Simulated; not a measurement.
## Energy, volume and coordination in Bi₂S₃

These are results of an electronic-structure code, DFT PBE, scalar-relativistic, plane waves, PAW, not measurements. All cells share a 420 eV cutoff and Γ-centred k meshes spaced at most about 0.3 Å⁻¹ (about 0.25 or finer for metals, 2π included). No spin polarisation.

Temperature and zero-point effects are left out. Rows are sorted by volume; energies count from the lowest form computed. Coordination counts S atoms around Bi (those within 1.25 times the shortest such distance or 1.15 times the sum of covalent radii; a plus sign parts nearer from farther groups; a slash parts the counts of unlike sites).

```
row     form                          source  atoms  coordination  V (Å³/atom)  gap on mesh (eV)  ΔE (meV/atom)
  1  P-42_1m                        invented     10        Bi 4+2         25.0              0.20              ?
  2     Pnma  Materials Project, matches COD     20      Bi 5/3+3         26.6              1.38              0
  3    Pn-3m                        invented     10          Bi 6         29.6                 0            330
  4    P-3m1                        invented      5        Bi 3+3         29.6              1.07              4
  5      R32                        invented      5        Bi 3+3         30.5              0.95            136
```

The cell of row 1:

```cif
data_structure
_symmetry_space_group_name_H-M 'P-42_1m'
_symmetry_Int_Tables_number 113
_cell_length_a 7.9201
_cell_length_b 7.9201
_cell_length_c 3.9879
_cell_angle_alpha 90.000
_cell_angle_beta 90.000
_cell_angle_gamma 90.000
_cell_volume 250.15
loop_
_atom_site_label
_atom_site_type_symbol
_atom_site_symmetry_multiplicity
_atom_site_Wyckoff_symbol
_atom_site_fract_x
_atom_site_fract_y
_atom_site_fract_z
_atom_site_occupancy
Bi1 Bi 4 e 0.69928 0.19928 0.93002 1
S1 S 2 a 0.50000 0.50000 0.00000 1
S2 S 4 e 0.85962 0.35962 0.45456 1
```

Question: How far above the lowest form does the open row lie?

Answer: 162 meV/atom, which puts it above row 5 and below row 3. Counting S atoms around Bi, row 1 has Bi 4+2 and the lowest form (row 2) has Bi 5/3+3.

The lowest form is a structure that the Crystallography Open Database (COD) lists.

Weakly bound directions are ill-defined at this level, which has no dispersion term (Pnma, P-3m1), and this can change margins and order among such cells. These runs have no spin–orbit coupling, which can matter for Bi. Kohn–Sham gaps at this level usually fall short of measured ones. The missing spin–orbit coupling can work the other way here. The zero gap of Pn-3m may come from the functional, which often closes small gaps. Cells relaxed within their symmetry can be saddle points. Some candidate types were left out of the draw beforehand, so a known form may be missing.
